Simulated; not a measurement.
YSi:

```
Y Si
1.0
     2.14330   -5.28377    0.00000
     2.14330    5.28377    0.00000
     0.00000    0.00000    3.83365
Y Si
2 2
Direct
  0.85937 0.14063 0.25000
  0.14063 0.85937 0.75000
  0.57552 0.42448 0.25000
  0.42448 0.57552 0.75000
```

The cell is a database's computed one.

Base run:

- Program: an electronic-structure code
- Functional: PBE
- Potentials or basis: built-in PAW
- Cutoff: 420 eV (not typed: the program's choice for these potentials)
- k mesh: 7 × 7 × 7
- Occupations: fermi-dirac, width 0.05 eV
- Spin: no spin polarisation

Its results: band gap on the k mesh none (metal or under the smearing width); pressure 0.0 GPa; largest force 0.047 eV/Å.

Q: After a change of settings the same cell gave: band gap on the k mesh none (metal or under the smearing width); pressure -4.8 GPa; largest force 0.098 eV/Å. Which change was it?
A. occupations from fermi-dirac, width 0.05 eV to gaussian, width 0.011 eV
B. k mesh from 7 × 7 × 7 to 5 × 5 × 5; spin from no spin polarisation to spin-orbit coupling, no magnetisation; potential files from those of the base run to others of the same set
C. functional from PBE to LDA

A: C.

LDA binds more tightly than PBE, so the same cell stands under less pressure.

Caveats: the PAW data sets come from PBE, with cores solved anew for the run's functional, which leaves a small shift of forces and pressure (some runs).

Wall time of the runs with 4 atoms in the input: PBE single point, 0.92 s; LDA band structure, 2.1 s; PBE band structure, 2.1 s; PBE band structure with spin-orbit coupling, 19 s. They ran on 2 threads of AMD EPYC 9R45 (Zen 5). The times give a sense of scale, and aren't a controlled comparison. The hosts were shared, so the times are rough. The program was a development build.
